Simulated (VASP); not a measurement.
Input of a VASP 6.6.1 run:

The input POSCAR:

```
SiC
1.0
    0.0000000000      2.1790000000      2.1790000000
    2.1790000000      0.0000000000      2.1790000000
    2.1790000000      2.1790000000      0.0000000000
Si C
1 1
Direct
    0.0000000000      0.0000000000      0.0000000000
    0.7500000000      0.7500000000      0.7500000000
```

The input INCAR.step1:

```
SYSTEM = SiC
  ALGO = Normal
  EDIFF = 1E-6
  ENCUT = 900
  GGA = PE
  ISIF = 2
  ISMEAR = -1
  LASPH = .True.
  LCHARG = .True.
  LREAL = .False.
  LWAVE = .False.
  NELM = 80
  PREC = Accurate
  SIGMA = 0.05
```

The input KPOINTS.step1:

```
k-points
0
Gamma
  10 10 10
  0 0 0
```

Contents of INCAR.step2:

```
SYSTEM = SiC
  ALGO = Normal
  EDIFF = 1E-6
  ENCUT = 900
  GGA = PE
  ICHARG = 11
  ISIF = 2
  ISMEAR = 0
  LASPH = .True.
  LCHARG = .False.
  LREAL = .False.
  LWAVE = .False.
  NELM = 80
  PREC = Accurate
  SIGMA = 0.05
```

Contents of KPOINTS.step2:

```
path GXWKGLUWLK,UX
20
line-mode
reciprocal
 0.0000000000  0.0000000000  0.0000000000  G
 0.5000000000  0.0000000000  0.5000000000  X

 0.5000000000  0.0000000000  0.5000000000  X
 0.5000000000  0.2500000000  0.7500000000  W

 0.5000000000  0.2500000000  0.7500000000  W
 0.3750000000  0.3750000000  0.7500000000  K

 0.3750000000  0.3750000000  0.7500000000  K
 0.0000000000  0.0000000000  0.0000000000  G

 0.0000000000  0.0000000000  0.0000000000  G
 0.5000000000  0.5000000000  0.5000000000  L

 0.5000000000  0.5000000000  0.5000000000  L
 0.6250000000  0.2500000000  0.6250000000  U

 0.6250000000  0.2500000000  0.6250000000  U
 0.5000000000  0.2500000000  0.7500000000  W

 0.5000000000  0.2500000000  0.7500000000  W
 0.5000000000  0.5000000000  0.5000000000  L

 0.5000000000  0.5000000000  0.5000000000  L
 0.3750000000  0.3750000000  0.7500000000  K

 0.6250000000  0.2500000000  0.6250000000  U
 0.5000000000  0.0000000000  0.5000000000  X
```

Potentials or basis: VASP PAW PBE potentials, release 64 (Si, C_s).

Run with:

```bash
$ cat potpaw_PBE.64/Si/POTCAR potpaw_PBE.64/C_s/POTCAR > POTCAR
$ cp INCAR.step1 INCAR
$ cp KPOINTS.step1 KPOINTS
$ mpirun -np 1 vasp_std > vasp.out
$ cp INCAR.step2 INCAR
$ cp KPOINTS.step2 KPOINTS
$ mpirun -np 1 vasp_std > vasp.out
```

What does it give for the band gap along the path?

1.36 eV, indirect (least direct gap 4.55 eV).

Predict the band gap on the k mesh.

1.36 eV, indirect (least direct gap 4.55 eV).

Levels at the corners of the path, in eV from the valence-band top:
| point | band 2 | band 3 | band 4 | band 5 | band 6 | band 7 |
| --- | --- | --- | --- | --- | --- | --- |
| Γ | 0.00 | 0.00 | 0.00 | 6.24 | 7.32 | 7.32 |
| X | -7.79 | -3.18 | -3.18 | 1.36 | 4.33 | 14.03 |
| X | -7.79 | -3.18 | -3.18 | 1.36 | 4.33 | 14.03 |
| W | -7.02 | -4.99 | -4.68 | 5.21 | 9.45 | 9.46 |
| W | -7.02 | -4.99 | -4.68 | 5.21 | 9.45 | 9.46 |
| K | -7.27 | -5.54 | -2.59 | 3.11 | 7.78 | 11.85 |
| K | -7.27 | -5.54 | -2.59 | 3.11 | 7.78 | 11.85 |
| Γ | 0.00 | 0.00 | 0.00 | 6.24 | 7.32 | 7.32 |
| Γ | 0.00 | 0.00 | 0.00 | 6.24 | 7.32 | 7.32 |
| L | -8.53 | -1.05 | -1.05 | 5.44 | 7.24 | 7.24 |
| L | -8.53 | -1.05 | -1.05 | 5.44 | 7.24 | 7.24 |
| U | -7.27 | -5.54 | -2.59 | 3.11 | 7.78 | 11.85 |
| U | -7.27 | -5.54 | -2.59 | 3.11 | 7.78 | 11.85 |
| W | -7.02 | -4.99 | -4.68 | 5.21 | 9.45 | 9.46 |
| W | -7.02 | -4.99 | -4.68 | 5.21 | 9.45 | 9.46 |
| L | -8.53 | -1.05 | -1.05 | 5.44 | 7.24 | 7.24 |
| L | -8.53 | -1.05 | -1.05 | 5.44 | 7.24 | 7.24 |
| K | -7.27 | -5.54 | -2.59 | 3.11 | 7.78 | 11.85 |
| U | -7.27 | -5.54 | -2.59 | 3.11 | 7.78 | 11.85 |
| X | -7.79 | -3.18 | -3.18 | 1.36 | 4.33 | 14.03 |

Caveat: the log is that of the step along the path at fixed density, whose energy, stress, charges and moments have no meaning.

**The experiment to reproduce.**

“Insight into the structural, elastic and electronic properties of a new orthorhombic 6O-SiC polytype”, 2020, pmc:7200658 quotes, for a bulk crystal of SiC: band gap 2.4 eV (indirect).

A measured gap of SiC is 2.4 eV (indirect; quoted in “Insight into the structural, elastic and electronic properties of a new orthorhombic 6O-SiC polytype”, 2020, pmc:7200658); the calculated 1.36 eV misses it by -1.04 eV. The value is that of PBE, without temperature or zero-point motion. Semilocal functionals fall short of measured gaps as a rule.

The PBE band structure behind this (2 atoms in its input) took 52 s (wall time) on one MPI rank of Intel Xeon Platinum 8259CL (Skylake/Cascade Lake). The host was shared with other jobs.
